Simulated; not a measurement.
Input and command of a calculation (plane waves; scalar-relativistic PAW potentials unless the input names others):

```yaml
crystal:
  lattice:
    - [1.5830007733, 0.9139459226, 5.42333]
    - [-1.5830007733, 0.9139459226, 5.42333]
    - [0.0, -1.8278918452, 5.42333]
  atoms:
    - { symbol: Na, position: [0.5, 0.5, 0.5] }
    - { symbol: Sc, position: [0.0, 0.0, 0.0] }
    - { symbol: O, position: [0.262, 0.262, 0.262] }
    - { symbol: O, position: [0.738, 0.738, 0.738] }
basis:
  ecutwfc: 420
  ecutrho_ratio: 4
kpoints:
  mp_grid: { grid: [14, 14, 14] }
hamiltonian:
  xc: pbesol
scf:
  occupations: { method: gaussian, width: 0.05 }
output:
  forces: true
  eigenvalues: true
  stress: true
```

```bash
dft run input.yaml --threads 1 --pin off --max-ram 1228MiB --backend cpu --events-out ev --progress --plain --runs-dir out
```

Abridged log:
```
Basis set: ecut = 420 eV, 907 PW (Γ), FFT grids on a1−a3, a2−a3, a3, exchange–correlation on 48×48×80 points (8 copies of the dense FFT grid, shifted against one another)
Bands: 20, of which v1, the nominal top of the filled ones, is band 16 counted from 1 (15 counted from 0)
Symmetry: 12 space group operations
k-points: 288 of 2744
SCF iter   1: F=—  HF=-4715.431991 eV  |F-HF|=—  |Δ(HF+E_count)|=         —  Δρ=1.48e-2  dr2=8.88e-2  ethr=1.77e-3  ⟨swp⟩=4.7  Hψ=22958  notcnv=0
SCF iter   2: F=—  HF=-4715.427874 eV  |F-HF|=—  |Δ(HF+E_count)|=   4.12e-3  Δρ=1.29e-2  dr2=7.60e-2  ethr=2.77e-4  ⟨swp⟩=2.0  Hψ=11520  notcnv=0
SCF iter   3: F=—  HF=-4715.410642 eV  |F-HF|=—  |Δ(HF+E_count)|=   1.72e-2  Δρ=1.27e-3  dr2=6.76e-4  ethr=2.37e-4  ⟨swp⟩=2.0  Hψ=8888  notcnv=0
SCF iter   4: F=—  HF=-4715.410519 eV  |F-HF|=—  |Δ(HF+E_count)|=   1.23e-4  Δρ=3.79e-4  dr2=2.90e-5  ethr=2.11e-6  ⟨swp⟩=2.1  Hψ=8902  notcnv=0
SCF iter   5: F=—  HF=-4715.410535 eV  |F-HF|=—  |Δ(HF+E_count)|=   1.62e-5  Δρ=1.30e-4  dr2=2.91e-6  ethr=9.06e-8  ⟨swp⟩=1.9  Hψ=8737  notcnv=0
SCF iter   6: F=-4715.410537 eV  HF=-4715.410537 eV  |F-HF|=8.07e-10  |Δ(HF+E_count)|=   2.21e-6  Δρ=8.81e-6  dr2=2.18e-8  ethr=3.13e-10  ⟨swp⟩=3.1  Hψ=23348  notcnv=0
SCF 1 converged in 6 iterations: F = -4715.410537 eV  dr2 = 2.18e-8
SCF converged after 6 iterations
Free energy (F): -4715.410537 eV
Harris-Foulkes:  -4715.410537 eV  (|F-HF|=8.07e-10)
Internal energy: -4715.410537 eV  (E = F + TS)
E sigma→0 (E₀):  -4715.410537 eV
Fermi energy:    8.764118 eV
--- Forces (eV/Å), atoms counted from 1 ---
  atom   1  Na     0.00000000     0.00000000     0.00000000
  atom   2  Sc     0.00000000     0.00000000     0.00000000
  atom   3  O      0.00000000     0.00000000     1.01430935
  atom   4  O      0.00000000     0.00000000    -1.01430935
--- Stress (GPa, compression-positive) ---
       -4.830347       0.000000       0.000000
        0.000000      -4.830347       0.000000
        0.000000       0.000000      -5.877070
  P = ⅓ Tr σ = -5.1793 GPa (-51.793 kbar)
```

Apart from outputs and empty bands, the input differs from a reference run on usual settings in kpoints.mp_grid.grid: [9, 9, 9] → [14, 14, 14]; basis.ecutrho_ratio: not typed → 4. The reference, at the same geometry (not necessarily relaxed), gave pressure -5.18 GPa, largest force 1.014 eV/Å, gap on the mesh 3.76 eV. This run converged in 6 SCF iterations (reference: 6) with an energy at zero smearing 0.01 meV/atom above the reference's, pressure -5.18 GPa, largest force 1.014 eV/Å, gap on the mesh 3.72 eV.

Of two timed runs behind this (inputs of 4 atoms), the shorter took 3 s of wall time and the longer 6.9 s, on one thread (processor not recorded). Of these: PBEsol single point, 3 s. The program was a development build.
